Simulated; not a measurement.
ZrO2:

```
Zr O
1.0
     5.42060    0.00000    0.00000
    -1.93807    5.06841    0.00000
    -1.70992   -2.48582    4.88659
Zr O
3 6
Cartesian
  2.7103 0.0000 0.0000
  1.2618 2.8994 2.4417
  0.5109 -0.3168 2.4449
  -0.2266 3.6168 1.1261
  4.1879 -0.5494 1.3953
  0.0888 1.3992 3.4798
  -2.4152 3.1320 3.4912
  1.6838 1.1833 1.4068
  1.9992 -1.0342 3.7605
```

The cell comes from a database or a generator and needn't be the stable form of this composition.

Program: an electronic-structure code. Alike in all runs: potentials or basis built-in PAW; no spin polarisation; cell as given; k mesh 5 × 5 × 5; cutoff (eV) 500; smearing fermi-dirac 0.05 eV.

**Question.** Order these runs on this cell by their pressure, lowest first.
A. level r2SCAN+U; U Zr d U = 8 eV; hubbard projectors ortho-atomic (the default); double counting fll (the default)
B. level r2SCAN+U; U Zr d U = 6 eV; hubbard projectors ortho-atomic (the default); double counting fll (the default)
C. level r2SCAN; points for each segment of the path 10

**Answer.** C (-0.2 GPa), B (5.7 GPa), A (8.0 GPa).

Caveats: the PAW data sets come from PBE, with cores solved anew for the run's functional, which leaves a small shift of forces and pressure; the density of states is complete only up to the lowest level of the last band computed (some runs).

Timing: 3 timed runs behind this (inputs of 9 atoms) took 26 to 65 s of wall time each, on 4 threads of Arm Neoverse N1 or Arm Neoverse V1. Of these: r2SCAN band structure, 26 s. Launch command: `dft run input.yaml --threads 4 --pin off --max-ram 11264MiB --backend cpu --events-out ev --progress --plain --runs-dir out`. The hosts were shared, and the program was a development build.
